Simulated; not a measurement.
# LaIr3B2 (LaB2Ir3-type): a single-point run

Wanted: a converged single-point run for LaIr3B2 (LaB2Ir3-type), and a check of what comes out. The structure is shown as the input types it.

Method: DFT PBE, spin-orbit coupling, plane waves, PAW.

### 1 Starting point

It takes space group P6/mmm (No. 191, hexagonal). Conventional cell: a = 5.541 Å, b = 5.541 Å, c = 3.178 Å, α = 90.00°, β = 90.00°, γ = 120.00°. La (site symmetry 6/mmm) has 2 La at 3.18 Å and 12 Ir at 3.19 Å and 6 B at 3.20 Å as nearest neighbours. Around B (site symmetry -6m2) lie 6 Ir at 2.25 Å and 3 La at 3.20 Å. Around Ir (site symmetry mmm) lie 4 B at 2.25 Å.

Structure file:

```cif
data_structure
_symmetry_space_group_name_H-M 'P6/mmm'
_symmetry_Int_Tables_number 191
_cell_length_a 5.5405
_cell_length_b 5.5405
_cell_length_c 3.1780
_cell_angle_alpha 90.000
_cell_angle_beta 90.000
_cell_angle_gamma 120.000
_cell_volume 84.49
loop_
_atom_site_label
_atom_site_type_symbol
_atom_site_symmetry_multiplicity
_atom_site_Wyckoff_symbol
_atom_site_fract_x
_atom_site_fract_y
_atom_site_fract_z
_atom_site_occupancy
La1 La 1 a 0.00000 0.00000 0.00000 1
B1 B 2 c 0.33333 0.66667 0.00000 1
Ir1 Ir 3 g 0.50000 0.00000 0.50000 1
```

### 2 The run

input.yaml

```yaml
crystal:
  lattice:
    - [5.540502360704, 2.886764723662e-11, 0.0]
    - [-2.770251180377, 4.798215794082, 0.0]
    - [0.0, 0.0, 3.1780115817]
  atoms:
    - { symbol: La, position: [0.0, 0.0, 0.0] }
    - { symbol: B, position: [0.3333333333333, 0.6666666666667, 0.0] }
    - { symbol: B, position: [0.6666666666667, 0.3333333333333, 0.0] }
    - { symbol: Ir, position: [0.5, 0.0, 0.5] }
    - { symbol: Ir, position: [0.5, 0.5, 0.5] }
    - { symbol: Ir, position: [0.0, 0.5, 0.5] }
basis:
  ecutwfc: 420
  ecutrho_ratio: 4
kpoints:
  mp_grid: { grid: [6, 6, 10] }
hamiltonian:
  xc: pbe
scf:
  occupations: { method: fermi_dirac, width: 2.0 }
  max_iter: 50
output:
  forces: true
  stress: true
magnetization:
  noncollinear: true
  spin_orbit: true
```

Command:

```sh
$ dft run input.yaml --threads 4 --pin off --max-ram 8192MiB --backend cpu --events-out ev --progress --plain --runs-dir out
```

**Question.** How will this run end, and is anything wrong with its input?

The run converged and reported no error. It gives a pressure of 44 GPa, which is large; a structure far from rest gives such values too, whatever the setting.

Look at the input: scf.occupations.method is fermi_dirac; scf.occupations.width is 2.0. A smearing this wide moves electrons out of filled levels into empty ones. A Fermi-Dirac width of 2 eV is an electron temperature of 23200 K.

The test: set scf.occupations.method to gaussian and scf.occupations.width to 0.05.

Timing: one of the runs behind this (6 atoms in its input, 3 SCF iterations), took 2.7 min of wall time on 4 threads of Arm Neoverse V2, with a peak memory of 1.7 GiB. The host was shared, and the program was a development build.
